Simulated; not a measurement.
**PbSe: a single-point run**

Wanted: a converged single-point run for PbSe, and a check of what comes out. The structure is shown as the input types it.

Computed with an electronic-structure code (density functional or hybrid calculation with the settings of its input, plane waves (as first typed), unless a step's input says otherwise).

3 further runs of the same task are left out: 3 that didn't finish.

## (1) The starting structure

The structure is cubic, space group Fm-3m (No. 225). The conventional cell has a = 6.139 Å, b = 6.139 Å, c = 6.139 Å, α = 90.00°, β = 90.00°, γ = 90.00°. Around Pb (site symmetry m-3m) lie 6 Se at 3.07 Å. Around Se (site symmetry m-3m) lie 6 Pb at 3.07 Å.

Coordinates:

```cif
data_structure
_symmetry_space_group_name_H-M 'P 1'
_symmetry_Int_Tables_number 1
_cell_length_a 4.3412
_cell_length_b 4.3412
_cell_length_c 4.3412
_cell_angle_alpha 60.000
_cell_angle_beta 60.000
_cell_angle_gamma 60.000
_cell_volume 57.85
loop_
_atom_site_label
_atom_site_type_symbol
_atom_site_fract_x
_atom_site_fract_y
_atom_site_fract_z
_atom_site_occupancy
Pb1 Pb 0.00000 0.00000 0.00000 1
Se1 Se 0.50000 0.50000 0.50000 1
```

## (2) Running it

File input.yaml:

```yaml
crystal:
  lattice:
    - [0.0, 3.0696893648, 3.0696893648]
    - [3.0696893648, 0.0, 3.0696893648]
    - [3.0696893648, 3.0696893648, 0.0]
  atoms:
    - { symbol: Pb, position: [0.0, 0.0, 0.0] }
    - { symbol: Se, position: [0.5, 0.5, 0.5] }
kpoints:
  mp_grid: { grid: [2, 4, 6] }
hamiltonian:
  xc: pbe
scf:
  occupations: { method: fixed }
  n_extra_bands: 4
output:
  forces: true
  stress: true
  eigenvalues: true
```

Run with:

```bash
> dft run input.yaml --threads 4 --pin off --max-ram 3686MiB --backend cpu --events-out ev --progress --plain --runs-dir out
```

What happens when this is run?

The program finished normally, with warnings (symmetry narrowed by mesh). Its log warns: «crystal.symmetry: narrowed to the stabiliser of the k-point mesh — unitary ops 48 → 4; excluded 44 operations that carry a point of the 2×4×6 mesh (shift [0, 0 ...»

The suspect setting: kpoints.mp_grid.grid is [2, 4, 6]. The mesh has lower symmetry than the crystal, so equivalent directions are sampled differently.

To check: set kpoints.mp_grid.grid to [6, 6, 6].

Cost: of two timed runs behind this (inputs of 2 atoms), the shorter needed 0.48 s of wall time and the longer 0.57 s, on 4 threads of Arm Neoverse V1. Of these: PBE single point, 0.48 s. The hosts were shared with other jobs. The program was a development build.
